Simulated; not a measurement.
**ScAg: hydrostatic pressure series**

All numbers below come from DFT PBE, scalar-relativistic, plane waves, PAW. (420 eV cutoff, 12×12×12 k-mesh, Gaussian smearing of 0.10 eV, no spin polarisation)

The relaxed crystal:

```
CELL_PARAMETERS angstrom
3.43706 0.00000 0.00000
0.00000 3.43706 0.00000
0.00000 0.00000 3.43706
ATOMIC_POSITIONS crystal
Sc 0.50000 0.50000 0.50000
Ag 0.00000 0.00000 0.00000
```

Cell and atoms are relaxed at each pressure within the symmetry of the start, at zero temperature, so transitions that lower the symmetry aren't seen. The k-mesh given is that at zero pressure and may differ at others. a, b and c are the lengths of the cell vectors above.

```
P (GPa) V (Å³/atom) V/V0  a (Å) b (Å) c (Å)
     -1        20.56  1.013  3.452  3.452  3.452
      0        20.30  1.000  3.437  3.437  3.437
      1        20.06  0.988  3.423  3.423  3.423
      4        19.42  0.957  3.387  3.387  3.387
     12        18.12  0.892  3.309  3.309  3.309
     25        16.65  0.820  3.217  3.217  3.217
     50        14.86  0.732  3.098  3.098  3.098
     90        13.17  0.649  2.975  2.975  2.975
```

Problem. What bulk modulus and pressure derivative fit these points?

Solution. A third-order Birch–Murnaghan fit gives B0 = 83 GPa and B0' = 4.2.

Run times: 8 of the runs behind this (inputs of 2 atoms) needed 14 to 24 s of wall time each (median 16 s), on one thread of Arm Neoverse V1 (where recorded). Among them: PBE cell relaxation, 18 s. Some hosts were shared, so the times are rough. The program was a development build.
